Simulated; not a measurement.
Here is a calculation.

Contents of input.yaml:

```yaml
crystal:
  lattice:
    - [0.0, 2.425, 2.425]
    - [2.425, 0.0, 2.425]
    - [2.425, 2.425, 0.0]
  atoms:
    - { symbol: S, position: [0.75, 0.75, 0.75] }
    - { symbol: Be, position: [0.0, 0.0, 0.0] }
kpoints:
  mp_grid: { grid: [9, 9, 9] }
  band_path:
    path:
      - [0.0, 0.0, 0.0]
      - [0.5, 0.0, 0.5]
      - [0.5, 0.25, 0.75]
      - [0.375, 0.375, 0.75]
      - [0.0, 0.0, 0.0]
      - [0.5, 0.5, 0.5]
      - [0.625, 0.25, 0.625]
      - [0.5, 0.25, 0.75]
    npoints: 8
scf:
  occupations: { method: fermi_dirac, width: 0.05 }
hamiltonian:
  xc: r2scan
  pseudopotentials: { kind: all_electron, lapw: { basis_error: 0.001 } }
output:
  forces: true
  stress: true
  eigenvalues: true
```

Potentials or basis: all-electron LAPW, scalar-relativistic.

The run is started by

```bash
$ dft run input.yaml --threads 1 --pin off --max-ram 3072MiB --backend cpu --events-out ev --progress --plain --runs-dir out
```

Question: What does it give for the band gap on the k mesh?

Answer: 3.66 eV, indirect (least direct gap 6.23 eV).

Question: Estimate the band gap along the path.

Answer: 3.56 eV, indirect (least direct gap 6.23 eV).

Question: Predict the pressure.

Answer: 1.2 GPa.

Levels at the corners of the path, in eV from the valence-band top:
```csv
point,band 7,band 8,band 9,band 10,band 11,band 12
Γ,0.00,0.00,0.00,6.23,6.23,6.23
X,-5.20,-2.72,-2.72,3.56,5.35,13.80
W,-4.41,-3.98,-3.41,6.95,8.68,9.24
K,-4.72,-4.20,-2.25,4.83,8.06,11.37
Γ,0.00,0.00,0.00,6.23,6.23,6.23
L,-5.97,-1.06,-1.06,6.07,7.10,7.10
U,-4.72,-4.20,-2.25,4.83,8.06,11.37
W,-4.41,-3.98,-3.41,6.95,8.68,9.24
```

Caveat: the mesh misses the band edges, which the band path finds closer together. r2SCAN opens gaps a little over a GGA but as a rule still falls short of measured ones.

Cost: the r2SCAN band structure behind this (2 atoms in its input) needed 8.2 s (wall time) on one thread of Arm Neoverse V1, with a peak memory of 0.24 GiB. The host was shared, and the program was a development build.
